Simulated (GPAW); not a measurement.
ZrO2:

```
Zr O
1.0
     5.26000    0.00000    0.00000
     0.00000    5.06800    0.00000
     0.00000    0.00000    5.07700
Zr O
4 8
Direct
  0.53000 0.73300 0.25000
  0.47000 0.26700 0.75000
  0.03000 0.26700 0.25000
  0.97000 0.73300 0.75000
  0.72900 0.46300 0.50000
  0.27100 0.53700 0.00000
  0.22900 0.53700 0.50000
  0.77100 0.46300 0.00000
  0.86100 0.93200 0.39400
  0.13900 0.06800 0.89400
  0.36100 0.06800 0.39400
  0.63900 0.93200 0.89400
```

Measurements of this composition are mostly on another form, of space group No. 14.

Base run:

```yaml
Program: GPAW 26.7.0
Functional: PBE
Potentials_or_basis: GPAW PAW data sets (gpaw-data 1.2.1)
Cutoff: 800 eV
Basis: pw
k_mesh: 4 × 4 × 4
Occupations: fermi-dirac, width 0.05 eV
Spin: no spin polarisation
```

Its results: band gap on the k mesh 3.87 eV, indirect (least direct gap 4.00 eV); pressure 4.2 GPa; largest force 0.238 eV/Å.

Q: The run is repeated on the same cell with these changes: hubbard terms from none to Zr d U = 8 eV. What comes out?

A: Band gap on the k mesh 5.72 eV, indirect (least direct gap 5.97 eV); pressure 23.2 GPa; largest force 0.738 eV/Å.

The U term pushes filled and empty states of the shell apart.

Not every run made on this cell is shown here.

Wall times with 12 atoms in the input: PBE+U single point, 15 min on one thread of Arm Neoverse N1; PBE band structure, 27 min on one thread of Intel Xeon at 2.7 GHz. Each time covers all that its run computed. The hosts were shared, so the times are rough.
